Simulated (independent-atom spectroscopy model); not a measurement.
## Photoelectron survey of Nb₃SnS₆

Material: Nb₃SnS₆, density 4.573 g/cm³ (from a DFT-relaxed cell). Simulated without chemical shifts from Dirac-Slater cross sections, dipole angular factors and TPP-2M paths; analyser transmission is flat. The TPP-2M gap parameter is set to 0, which shortens the paths if the solid is an insulator. Listed are full shells bound by more than 14 eV, with kinetic energy above 150 eV and area above 1 % of the strongest (a doublet is listed only if both partners pass the cuts on binding and kinetic energy, and then whole if its stronger partner passes 1 %); Auger lines and the 2s levels of N, O and F are left out, and shallow levels are bands in real solids.

Conditions: photon energy 1486.7 eV, 45° between source and analyser.

```tsv
binding energy (eV)	assignment	relative intensity
23.9	Sn 4d5/2	11.9
24.9	Sn 4d3/2	8.3
30.8	Nb 4p3/2	16.3
32.6	Nb 4p1/2	8.5
56.4	Nb 4s	8.0
83.6	Sn 4p	18.3
137.1	Sn 4s	5.1
162.5	S 2p3/2	47.1
163.6	S 2p1/2	24.1
202.3	Nb 3d5/2	100.0
205.0	Nb 3d3/2	68.6
230.9	S 2s	52.2
360.6	Nb 3p3/2	98.2
376.1	Nb 3p1/2	49.9
466.6	Nb 3s	34.9
484.9	Sn 3d5/2	83.1
493.2	Sn 3d3/2	57.0
714.6	Sn 3p3/2	42.2
756.5	Sn 3p1/2	19.9
884.7	Sn 3s	11.7
```

Q: How do the shares of the listed intensity compare with the atomic fractions?

A: Nb: 50.2 % of the intensity, 30.0 % of the atoms; Sn: 33.6 % of the intensity, 10.0 % of the atoms; S: 16.1 % of the intensity, 60.0 % of the atoms. Subshell cross sections and mean free paths differ from peak to peak.
